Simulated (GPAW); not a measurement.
# NiI2 (R-3m) in GPAW: single point with PBEsol

Aim: the single point of NiI2 with PBEsol.

Everything below comes from runs of GPAW 26.7.0. Logs are shortened: lines on timing, memory, paths and dates and some standing lists are left out, and cuts for length are marked. The log counts tension as positive stress, the text compression.

### Step 1. Starting point

It takes space group R-3m (No. 166, trigonal). The conventional cell has a = 3.892 Å, b = 3.892 Å, c = 19.634 Å, α = 90.00°, β = 90.00°, γ = 120.00°. I (site symmetry 3m) is surrounded by 3 Ni at 2.78 Å. Around Ni (site symmetry -3m) lie 6 I at 2.78 Å.

### Step 2. Single point, PBEsol, collinear spin, ferromagnetic start

run.py reads:

```python
from ase import Atoms
from ase.dft.bandgap import bandgap
from ase.io import write
from ase.units import GPa
from gpaw import GPAW, PW, setup_paths

setup_paths.insert(0, '.')

atoms = Atoms(['I', 'I', 'Ni'],
              cell=[[1.946, 1.1235236238, 6.5446666667],
                    [-1.946, 1.1235236238, 6.5446666667],
                    [0.0, -2.2470472477, 6.5446666667]],
              scaled_positions=[[0.75, 0.75, 0.75],
                                [0.25, 0.25, 0.25],
                                [0.0, 0.0, 0.0]],
              pbc=True)
atoms.set_initial_magnetic_moments([0.0, 0.0, 2.0])

calc = GPAW(mode=PW(450),
            xc='PBEsol',
            kpts={'size': (7, 7, 7), 'gamma': True},
            occupations={'name': 'fermi-dirac', 'width': 0.05},
            nbands=28,
            maxiter=120,
            txt='gpaw.txt')
atoms.calc = calc
energy = atoms.get_potential_energy()
forces = atoms.get_forces()
stress = atoms.get_stress()
calc.write('gs.gpw')
write('result.traj', atoms)
print(f'Energy: {energy:.6f} eV')
print('Forces (eV/A):')
print(forces.round(4))
print('Stress (GPa):', (stress / GPa).round(3))
print('Moments:', calc.get_magnetic_moments().round(3))
print('Fermi level:', round(calc.get_fermi_level(), 4), 'eV')
print(f'Gap: {bandgap(calc)[0]:.4f} eV, direct: {bandgap(calc, direct=True)[0]:.4f} eV')
```

Potentials or basis: PAW data sets generated in the run's folder for this functional, pw.

Run with:

```sh
$ gpaw-setup -f PBEsol I Ni
$ OMP_NUM_THREADS=1 python run.py
```

gpaw.txt:

```text
__  _  _
 | _ |_)|_||  |
 |__||  | ||/\| - 26.7.0

Input parameters:
  mode=PW(ecut=450.00000000000006),
  kpts=MonkhorstPack(size=(7, 7, 7), gamma=True),
  maxiter=120,
  nbands=28,
  occupations=Occupations(name='fermi-dirac', width=0.05),
  xc=XC(name='PBEsol')

Diagonalizing LCAO Hamiltonian
Converting LCAO to pw mode

       I

       I

       Ni

Atoms  # Å, Bohr magnetons
|   | symbol |        x |         y |         z |    initial magnetic moments |
|---|--------|----------|-----------|-----------|-----------------------------|
| 0 |      I | 0.000000 | -0.000000 | 14.725500 | ( 0.0000,  0.0000,  0.0000) |
| 1 |      I | 0.000000 | -0.000000 |  4.908500 | ( 0.0000,  0.0000,  0.0000) |
| 2 |     Ni | 0.000000 |  0.000000 |  0.000000 | ( 0.0000,  0.0000,  2.0000) |

Unit cell  # Å
| periodic |         x |         y |        z |  lengths |    angles |
|----------|-----------|-----------|----------|----------|-----------|
|      yes |  1.946000 |  1.123524 | 6.544667 | 6.919674 | 32.666915 |
|      yes | -1.946000 |  1.123524 | 6.544667 | 6.919674 | 32.666915 |
|      yes |  0.000000 | -2.247047 | 6.544667 | 6.919674 | 32.666915 |

Number of symmetries: 12
Symmetry operations  # r_c * U_cc + t_c -> r_c
|    | kind |            matrix            |
|----|------|------------------------------|
|  0 |  E   |  1, 0, 0,  0, 1, 0,  0, 0, 1 |
|  1 |  σ   |  1, 0, 0,  0, 0, 1,  0, 1, 0 |
|  2 |  σ   |  0, 1, 0,  1, 0, 0,  0, 0, 1 |
|  3 |  C3  |  0, 1, 0,  0, 0, 1,  1, 0, 0 |
|  4 |  C3  |  0, 0, 1,  1, 0, 0,  0, 1, 0 |
|  5 |  σ   |  0, 0, 1,  0, 1, 0,  1, 0, 0 |
|  6 |  C2  |  0, 0,-1,  0,-1, 0, -1, 0, 0 |
|  7 |  S6  |  0, 0,-1, -1, 0, 0,  0,-1, 0 |
|  8 |  S6  |  0,-1, 0,  0, 0,-1, -1, 0, 0 |
|  9 |  C2  |  0,-1, 0, -1, 0, 0,  0, 0,-1 |
| 10 |  C2  | -1, 0, 0,  0, 0,-1,  0,-1, 0 |
| 11 |  i   | -1, 0, 0,  0,-1, 0,  0, 0,-1 |

BZ-sampling:
  Number of BZ points: 343
  Number of IBZ points: 44

  Monkhorst-Pack size: [7, 7, 7]
  Monkhorst-Pack shift: [0, 0, 0]

K-points  # in reciprocal-cell coordinates
|     |                                coordinates |     weight |
|-----|--------------------------------------------|------------|
|   0 | (  0.00000000,   0.00000000,   0.00000000) | 0.00291545 |
|   1 | (  0.14285714,   0.00000000,  -0.14285714) | 0.01749271 |
|   2 | (  0.14285714,   0.00000000,   0.00000000) | 0.01749271 |
|   3 | (  0.14285714,   0.14285714,  -0.14285714) | 0.01749271 |
|   4 | (  0.14285714,   0.14285714,   0.00000000) | 0.01749271 |
|   5 | (  0.14285714,   0.14285714,   0.14285714) | 0.00583090 |
|   6 | (  0.28571429,  -0.14285714,  -0.14285714) | 0.01749271 |
|   7 | (  0.28571429,   0.00000000,  -0.28571429) | 0.01749271 |
|   8 | (  0.28571429,   0.00000000,  -0.14285714) | 0.03498542 |
|   9 | (  0.28571429,   0.00000000,   0.00000000) | 0.01749271 |
| ... |                                            |            |
|  43 | (  0.42857143,   0.42857143,   0.42857143) | 0.00583090 |

Plane wave coefficients: 1869
Cutoff: 450.00000000000006 eV

Spin-components: 2 (collinear spins)
Bands:           28
Projectors:      16
Spin-degeneracy: 1
Datatype:        complex128

Parallelization:
  kpt:    1
  domain: 1
  band:   1

Density:
  Valence electrons: 30.0
  Components: 2
  Grid points: [35 35 35]
  Charge: 0.0  # |e|

Potential:
  Grid points: [35 35 35]

species:
  I:
    name:    Iodine
    Z:       53.0
    valence: 7
    core:    46
    charge:  0.0  # [|e|]
    compensation charges:
      type: gauss
      rc: 0.37  # [Å]
      lmax: 2
    cutoffs:
      filter: 2.06  # [Å]
      core: 2.90  # [Å]
    projectors
    | kind |    occ | energy [eV] | rcut [Å] |
    |------|--------|-------------|----------|
    |   5s |  2.000 |     -17.423 |    1.164 |
    |   5p |  5.000 |      -7.100 |    1.164 |
    |    s |        |       9.788 |    1.164 |
    |    p |        |      20.112 |    1.164 |
    |    d |        |       0.000 |    1.164 |

    Using partial waves for I as LCAO basis

  Ni:
    name:    Nickel
    Z:       28.0
    valence: 16
    core:    12
    charge:  0.0  # [|e|]
    compensation charges:
      type: gauss
      rc: 0.36  # [Å]
      lmax: 2
    cutoffs:
      filter: 2.14  # [Å]
      core: 1.98  # [Å]
    projectors
    | kind |    occ | energy [eV] | rcut [Å] |
    |------|--------|-------------|----------|
    |   4s |  2.000 |      -5.661 |    1.164 |
    |   3p |  6.000 |     -71.261 |    1.207 |
    |   4p |  0.000 |      -1.193 |    1.207 |
    |   3d |  8.000 |      -8.901 |    1.138 |
    |    s |        |      21.550 |    1.164 |
    |    d |        |      18.310 |    1.138 |

    Using partial waves for Ni as LCAO basis

Reference energy: -428252.589397  # eV

eigensolver:
  PPCG
  Converge bands: occupied
  niter=2

density mixing:
  MSR1-Mixer
  Pratt-step length: 0.05
  Maximum mixing coefficient: 0.75
  Old densities: 10
  SVD Regularization: 0.005
  Good broyden scale: 1.0
  Trust region scale: 1.0
  Backstep threshold: 4.0
  History deletion threshold: 6.0
  Fourier metric: weight=20.0, sigma=0.015

occupation numbers:
  Fermi-Dirac:
    width: 0.0500  # eV

poisson solver:
  ecut: 3600.0000000000005  # eV

xc functional:
  name: PBEsol with 2 nearest neighbor stencil

convergence criteria:
- Maximum [total energy] change in last 3 cyles: 0.0005 eV / valence electron
- Maximum integral of absolute [dens]ity change: 0.0001 electrons / valence electron
- Maximum integral of absolute [eigenst]ate change: 4e-08 eV^2 / valence electron
maximum number of iterations: 120

SCF iterations
|iter     | |      energy | eigst |  dens |  magmom |
|---------|-|-------------|-------|-------|---------|
|iter:   1| |  -12.673316 | -0.22 |       |  +2.0007|
|iter:   2| |  -11.485930 | -1.92 | -0.83 |  +1.9335|
|iter:   3| |  -11.260774 | -2.21 | -1.00 |  +1.8506|
|iter:   4| |  -11.329464 | -3.15 | -1.32 |  +1.8458|
|iter:   5| |  -11.425085 | -3.20 | -1.34 |  +1.8141|
|iter:   6| |  -11.466558 | -3.16 | -1.68 |  +1.8327|
|iter:   7| |  -11.468707 | -4.57 | -2.34 |  +1.8719|
|iter:   8| |  -11.468978c| -5.08 | -2.59 |  +1.8929|
|iter:   9| |  -11.469251c| -5.46 | -2.88 |  +1.9113|
|iter:  10| |  -11.469336c| -5.96 | -3.33 |  +1.9225|
|iter:  11| |  -11.469326c| -7.58c| -3.89 |  +1.9207|
|iter:  12| |  -11.469325c| -8.26c| -4.31c|  +1.9200|

Converged in 12 steps
Energy contributions relative to reference atoms: (reference = -428252.589397)

Energy contributions:
  Kinetic:          12.258242
  Coulomb:          -9.453638
  Zero:              0.088019
  External:          0.000000
  Xc:              -14.357501
  Entropy:          -0.008896
  Spinorbit:         0.000000
  ----------------------------
  Free energy:     -11.473773
  Extrapolated:    -11.469325

dipole moment: (0.000000, 0.000000, -39.440691)  # |e|*Ang

Total magnetic moment: (0.000000, 0.000000, 1.920018)

Local magnetic moments
|        x |        y |        z |
|----------|----------|----------|
| 0.000000 | 0.000000 | 0.189244 |  # I    0
| 0.000000 | 0.000000 | 0.189244 |  # I    1
| 0.000000 | 0.000000 | 1.249407 |  # Ni   2

Fermi level: 4.788
Eigenvalues  # (at kpt = [0.000, 0.000, 0.000])
| band index |      eig [eV] | occ [0-1] |      eig [eV] | occ [0-1] |
|------------|---------------|-----------|---------------|-----------|
|          0 |       -59.489 |     1.000 |       -57.941 |     1.000 |
|        ... |               |           |               |           |
|          7 |         1.358 |     1.000 |         2.490 |     1.000 |
|          8 |         2.675 |     1.000 |         3.576 |     1.000 |
|          9 |         2.675 |     1.000 |         3.577 |     1.000 |
|         10 |         2.821 |     1.000 |         3.581 |     1.000 |
|         11 |         3.878 |     1.000 |         4.106 |     1.000 |
|         12 |         4.057 |     1.000 |         4.284 |     1.000 |
[... 8 lines left out ...]
|         21 |        13.300 |     0.000 |        13.512 |     0.000 |
|         22 |        13.300 |     0.000 |        13.512 |     0.000 |
|        ... |               |           |               |           |
|         27 |        16.524 |     0.000 |        16.743 |     0.000 |

No gap
No difference between direct/indirect transitions

Forces  # eV/Ang
|       x |        y |        z |
|---------|----------|----------|
| 0.00000 |  0.00000 | -0.99020 |  # I    0
| 0.00000 | -0.00000 |  0.99020 |  # I    1
| 0.00000 |  0.00000 |  0.00000 |  # Ni   2

Stress tensor  # eV/Ang^3
|         x |         y |         z |
|-----------|-----------|-----------|
|  0.015518 | -0.000000 | -0.000000 |
| -0.000000 |  0.015518 |  0.000000 |
| -0.000000 |  0.000000 |  0.030999 |

# Writing to gs.gpw (mode='')
```

It took 4.9 min on 1 thread of Arm Neoverse V1, shared host; peak memory 0.31 GiB.

What came out:

| Item | Value |
| --- | --- |
| Free energy | -11.4738 eV |
| Pressure | -3.3 GPa |
| Largest force | 0.990 eV/Å |
| Band gap on the k mesh | none (metal or under the smearing width) |
| Net moment | 1.92 μB per cell |
| Site moments | I +0.19; Ni +1.25 μB |

Forces on the atoms (eV/Å):
```
I    0.000  0.000 -0.990
I    0.000  0.000  0.990
Ni   0.000  0.000  0.000
```

Stress tensor (GPa, compression positive):
```
-2.49  0.00  0.00
 0.00 -2.49  0.00
 0.00  0.00 -4.97
```

Levels at points of the mesh, in eV from the Fermi level:
Spin up:
| k point | band 12 | band 13 | band 14 | band 15 | band 16 | band 17 | band 18 | band 19 | band 20 | band 21 |
| --- | --- | --- | --- | --- | --- | --- | --- | --- | --- | --- |
| (0.00, 0.00, 0.00) | -0.91 | -0.73 | -0.73 | -0.10 | -0.10 | 3.27 | 4.32 | 6.27 | 6.27 | 8.08 |
Spin down:
| k point | band 10 | band 11 | band 12 | band 13 | band 14 | band 15 | band 16 | band 17 | band 18 | band 19 |
| --- | --- | --- | --- | --- | --- | --- | --- | --- | --- | --- |
| (0.00, 0.00, 0.00) | -1.21 | -1.21 | -0.68 | -0.50 | -0.50 | 0.84 | 0.84 | 3.47 | 4.43 | 6.41 |

Caveat: the cutoff is short for stress and forces, so pressures can be off by a GPa or more; the stock nickel data set gives pressures a few GPa off other programs; semilocal functionals often make such compounds metallic where correlation or magnetic order opens a gap, which also shifts bond lengths; the program warned that so skewed a cell can give wrong results.
